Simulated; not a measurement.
Set up this calculation, as the native input.

```yaml
Task: single point
Functional: PBE
Potentials_or_basis: all-electron LAPW, scalar-relativistic
Cutoff: 167 eV (chosen from the basis error)
Basis_error_allowed: 0.004 eV/atom
k_mesh: 4 × 4 × 4
Occupations: fermi-dirac, width 0.04 eV
Spin: no spin polarisation
```

The system is InTe.

```xyz
2
Lattice="0.0000 3.0800 3.0800 3.0800 0.0000 3.0800 3.0800 3.0800 0.0000" Properties=species:S:1:pos:R:3 pbc="T T T"
Te    3.0800    3.0800    3.0800
In    0.0000    0.0000    0.0000
```

These files were run (other wordings do the same):

input.yaml

```yaml
crystal:
  lattice:
    - [0.0, 3.08, 3.08]
    - [3.08, 0.0, 3.08]
    - [3.08, 3.08, 0.0]
  atoms:
    - { symbol: Te, position: [0.5, 0.5, 0.5] }
    - { symbol: In, position: [0.0, 0.0, 0.0] }
kpoints:
  mp_grid: { grid: [4, 4, 4] }
scf:
  occupations: { method: fermi_dirac, width: 0.04 }
hamiltonian:
  xc: pbe
  pseudopotentials: { kind: all_electron, lapw: { basis_error: 0.004 } }
output:
  forces: true
  stress: true
  eigenvalues: true
```

Potentials or basis: all-electron LAPW, scalar-relativistic.

Command:

```console
$ dft run input.yaml --threads 1 --pin off --max-ram 3072MiB --backend cpu --events-out ev --progress --plain --runs-dir out
```

Results of the run:

```
Pressure               : 2.5 GPa
Band gap on the k mesh : none (metal or under the smearing width)
```

Caveat: the k mesh is coarse (spacing up to 0.44 Å⁻¹), so the values aren't converged; the k mesh is thin for a metal, which can move the energy by tens of meV per atom.

Run time: 2.4 s on 1 thread of Arm Neoverse V1, with other jobs on the host, peak memory 0.23 GiB.
